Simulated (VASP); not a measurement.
Here is a VASP 6.6.1 calculation.

The input INCAR:

```
PREC = Accurate ; ENCUT = 520
EDIFF = 1E-7 ; ISMEAR = 0
SIGMA = 0.1 ; LREAL = F
LASPH = T ; NELM = 100
ALGO = Fast ; ISIF = 2
LWAVE = F ; LCHARG = F
GGA = PE ; NBANDS = 42
```

The input KPOINTS:

```
Automatic mesh
0
Gamma
  6 6 2
```

The input POSCAR:

```
NaNbSe2
1.0
    3.4759981365      0.0000000000      0.0000000000
   -1.7379990683      3.0103026897      0.0000000000
    0.0000000000      0.0000000000     15.3660000000
Na Nb Se
2 2 4
Direct
    0.0000000000      0.0000000000      0.0000000000
    0.0000000000      0.0000000000      0.5000000000
    0.0000000000      0.0000000000      0.2500000000
    0.0000000000      0.0000000000      0.7500000000
    0.3333333333      0.6666666667      0.1410000000
    0.6666666667      0.3333333333      0.6410000000
    0.3333333333      0.6666666667      0.3590000000
    0.6666666667      0.3333333333      0.8590000000
```

Potentials or basis: VASP PAW PBE potentials, release 64 (Na_pv, Nb_sv, Se).

Run with:

```bash
$ cat potpaw_PBE.64/Na_pv/POTCAR potpaw_PBE.64/Nb_sv/POTCAR potpaw_PBE.64/Se/POTCAR > POTCAR
$ mpirun -np 1 vasp_std > vasp.out
```

Estimate the pressure.

2.6 GPa.

Predict the band gap on the k mesh.

0.48 eV, indirect (least direct gap 1.22 eV).

What does it give for the largest force?

0.061 eV/Å.

Forces in eV/Å, atoms in the order of the input:
```
Na   0.000  0.000  0.000
Na   0.000  0.000  0.000
Nb   0.000  0.000  0.000
Nb   0.000  0.000  0.000
Se   0.000  0.000 -0.061
Se   0.000  0.000 -0.061
Se   0.000  0.000  0.061
Se   0.000  0.000  0.061
```

A k mesh can miss the band edges. PBE gaps usually lie below the measured ones, often by a third to a half.

Run time: the PBE single point behind this (8 atoms in its input) needed 5.6 min (wall time) on one MPI rank of Intel Xeon Platinum 8488C (Sapphire Rapids). The host was shared with other jobs.
